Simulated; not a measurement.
## Conduction electrons in MgTl (Pm-3m)

```xyz
2
Lattice="3.6317 0.0000 0.0000 0.0000 3.6317 0.0000 0.0000 0.0000 3.6317" Properties=species:S:1:pos:R:3 pbc="T T T"
Mg    0.0000    0.0000    0.0000
Tl    1.8159    1.8159    1.8159
```

Level of theory, where no other is named: r²SCAN, all-electron LAPW, scalar-relativistic. k mesh 10×10×10, fine mesh 16×16×16, Fermi-Dirac smearing of 0.050 eV, basis error target 1 meV/atom. The cell was relaxed by PAW under this functional.

Levels and slopes are solved on a 16×16×16 mesh, and each state is taken as quadratic over its cell.

Q: What is the density of states at the Fermi level, and which bare Sommerfeld coefficient follows?

A: N(E_F) = 0.348 states/eV/atom (both spins), so γ = (π²/3) k_B² N(E_F) = 0.819 mJ/(mol-atom K²) without electron-phonon or spin-fluctuation enhancement.

Q: What Drude plasma energy and σ/τ do the band velocities give?

A: (ħω_p,α)² = (e²/ε₀VN_k) Σ_nkσ (∂E/∂k_α)² δ(E − E_F) gives ħω_p = (8.92, 8.92, 8.92) eV along x, y, z, and σ/τ = ε₀ω_p² = 16.3×10²⁰ Ω⁻¹m⁻¹s⁻¹ along x. Weighted by the density of states, the mean Fermi speed is 1.35×10⁶ m/s; the surface has an area of 16 Å⁻² for each spin direction.

Q: Which bands cross the Fermi level, and what do they carry?

A: 

```
band  filled part  N (states/eV/cell)  speed (10⁶ m/s)  5th to 95th percentile  area (Å⁻²)        filling
   1         0.97              0.0628             1.56            0.91 to 2.00        1.67    nearly full
   2         0.51               0.467             1.52            0.69 to 1.98        12.1  partly filled
   3         0.02               0.166            0.812            0.26 to 1.64        2.29   nearly empty
```

Q: Map the plane k₃ = 0 of the mesh: how many bands lie under the Fermi level at each point, counted from the least on the plane?

A: k₁ runs to the right and k₂ upwards, each from −½ to ½ with 0 in the middle (the axes needn't be at right angles):
```
2222111111111222
2222211111112222
2222211111112222
1122211111112221
1111121111121111
1111110000011111
1111110000011111
1111110000011111
1111110000011111
1111110000011111
1111121111121111
1122211111112221
2222211111112222
2222211111112222
2222111111111222
3222111111111222
```

Q: On PAW files the program sums the optical response inside the mesh cells, interband lines and its own Drude term. Where does ε₁ rise through zero (a sharp plasmon if ε₂ is small there), and how much light is reflected?

A: 

| Property | Result |
| --- | --- |
| Fine mesh | 16, 16, 16 |
| Window top | 30 eV |
| Line width | 0.25 eV |
| Drude damping | 0.1 eV |
| ε₁ rises through zero at x | 10.47 eV |
| ε₂ there x | 0.26 |
| Plasma energy (x, y, z) | 9.342, 9.342, 9.342 eV |
| Reflectivity at 1 eV, x-polarised | 0.9596 |
| Reflectivity at 2 eV, x-polarised | 0.8813 |
| Reflectivity at 3 eV, x-polarised | 0.7842 |

The plasma energy here is the program's own sum at the run's smearing; it differs from the value above by up to 5 %, through mesh and smearing.

Q: What does PAW give for the same cell?

A: N(E_F) = 0.347 states/eV/atom and ħω_p,x = 8.92 eV.

Keep in mind: no spin-orbit coupling on heavy atoms; these sums move with the mesh, by several per cent and more for small sheets; frozen-core PAW files fitted under PBE, their cores solved anew for the functional of the run.

Of two timed runs behind this (r2SCAN band structure; inputs of 2 atoms), the shorter needed 4.1 min of wall time and the longer 6.5 min, on one thread of Arm Neoverse V2. Launch command: `dft run input.yaml --threads 1 --pin off --max-ram 3072MiB --backend cpu --events-out ev --progress --plain --runs-dir out`. The hosts were shared, and the program was a development build.
